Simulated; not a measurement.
ZnCo3C:

```
Zn Co C
1.0
     3.72695    0.00000    0.00000
     0.00000    3.72695    0.00000
     0.00000    0.00000    3.72695
Zn Co C
1 3 1
Direct
  0.00000 0.00000 0.00000
  0.50000 0.00000 0.50000
  0.50000 0.50000 0.00000
  0.00000 0.50000 0.50000
  0.50000 0.50000 0.50000
```

The cell comes from a database or a generator and needn't be the stable form of this composition.

Base run:

| Quantity | Value |
| --- | --- |
| Program | unnamed code |
| Functional | PBE |
| Potentials or basis | built-in PAW |
| Cutoff | 420 eV (not typed: the program's choice for these potentials) |
| k mesh | 6 × 6 × 6 |
| Occupations | fermi-dirac, width 0.05 eV |
| Spin | collinear spin, ferromagnetic start |
| Starting moments | [0.0, 3.0, 3.0, 3.0, 0.0] μB |
| Fixed moment | 9 μB |

Its results: pressure 44.3 GPa; site moments Zn +0.32; Co +2.31; C +0.40 μB.

Q: The run is repeated on the same cell with these changes: fixed moment from 9 μB to 4.5 μB; moments at the start from [0.0, 3.0, 3.0, 3.0, 0.0] to [0.0, 1.5, 1.5, 1.5, 0.0]. What comes out?

A: Pressure 10.8 GPa; site moments Zn -0.02; Co +1.38; C +0.05 μB.

Caveats: the total moment is fixed, so each spin has its own Fermi level; the thresholds are loose for stress; the pressure on the cell as given is tens of GPa (some runs).

Of two timed runs behind this (PBE single point; inputs of 5 atoms), the shorter took 3.4 s of wall time and the longer 3.8 s, on 2 threads of Intel Xeon Platinum 8259CL (Skylake/Cascade Lake). Launch command: `dft run input.yaml --threads 2 --pin off --max-ram 5632MiB --backend cpu --events-out ev --progress --plain --runs-dir out`. The hosts were shared, and the program was a development build.
